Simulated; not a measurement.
# Al: the effect of target pressure

Crystal: Al.

```xyz
1
Lattice="0.0000 2.0248 2.0248 2.0248 0.0000 2.0248 2.0248 2.0248 0.0000" Properties=species:S:1:pos:R:3 pbc="T T T"
Al    0.0000    0.0000    0.0000
```

Alike in all runs:

```yaml
Program: an electronic-structure code
Task: relaxation of cell and atoms
Functional: PBEsol
Potentials_or_basis: built-in PAW
Cutoff: "420 eV (not typed: the program's choice for these potentials)"
k_mesh: 11 × 11 × 11
Occupations: fermi-dirac, width 0.05 eV
Spin: no spin polarisation
```

Each run relaxes the cell or the atoms first.

```tsv
target pressure	relaxed volume (Å³/atom)
0 GPa	16.21
2 GPa	?
5 GPa	15.36
10 GPa	14.69
20 GPa	13.70
30 GPa	12.96
```

What does the run with target pressure 2 GPa give?

Relaxed volume 15.84 Å³/atom.

Worked out: In Murnaghan's law V^(-B') rises as a straight line in P. The other rows fit best with B' = 4.0, V0 = 16.21 Å³/atom and B0 = 83 GPa, which gives 15.84 Å³/atom at 2 GPa, against the run's 15.84.

Caveats: the plane-wave basis is chosen anew once the cell has moved, so the energies of steps on either side of that aren't comparable; the PAW data sets come from PBE, with cores solved anew for the run's functional, which leaves a small shift of forces and pressure; the volume moved by over 15 % (some runs).

Time and hardware: 6 timed runs behind this (PBEsol cell relaxation) took 0.72 to 1.3 s of wall time each (median 1.1 s), on 2 threads of AMD EPYC 9R45 (Zen 5). Launch command: `dft run input.yaml --threads 2 --pin off --max-ram 5632MiB --backend cpu --events-out ev --progress --plain --runs-dir out`. The hosts were shared with other jobs. The program was a development build.
